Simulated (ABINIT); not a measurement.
Runs of ABINIT 10.8.3 (patched build) on Na. It takes space group P6_3/mmc (No. 194, hexagonal). Conventional cell: a = 3.700 Å, b = 3.700 Å, c = 12.537 Å, α = 90.00°, β = 90.00°, γ = 120.00°. Around Na (site symmetry -6m2) lie 12 Na at 3.70 to 3.79 Å. Na (site symmetry -3m) has 12 Na at 3.70 to 3.79 Å as nearest neighbours. This isn't the form of Na at room conditions, which is bcc.

```csv
task,level,potentials or basis,cell,cutoff (eV),smearing,cutoff smearing ecutsm (Ha),fine-grid cutoff,cell freedom (optcell),optimiser (ionmov),force stop (Ha/bohr),gap on the mesh (eV),pressure (GPa)
positron lifetime,LDA,JTH PAW LDA v2.0,cell relaxed at zero pressure by an earlier run,1088,fermi-dirac 0.136 eV,0.5,1687.11 eV,-,-,-,none,(a)
relaxation of cell and atoms,LDA,JTH PAW LDA v2.0,relaxed,1088,fermi-dirac 0.05 eV,0.5,1687.11 eV,2,2,2e-05,none,0.0
positron lifetime,PBEsol,JTH PAW PBE v2.0,as given,816,gaussian 0.1 eV,-,1414.99 eV,-,-,-,none,-0.4
positron lifetime,LDA,JTH PAW LDA v2.0,as given,816,fermi-dirac 0.2 eV,-,1414.99 eV,-,-,-,none,-1.0
```

Alike in all rows: no spin polarisation; k mesh 6 × 6 × 2.

Estimate the missing entries.

(a) 0.1.

Caveats: the PAW basis is incomplete for the positron (some runs); the PAW data sets were made with another functional, which shifts forces and pressure a little (some runs).

A gap of «none» marks a metal or a gap under the smearing width.

Cost: 4 timed runs behind this (inputs of 4 atoms) took 67 s to 23 min of wall time each, on one thread of various Arm Neoverse and Intel Xeon processors. Of these: LDA cell relaxation, 23 min. Launch command: `abinit run.abi > log 2>&1`. The hosts were shared with other jobs.
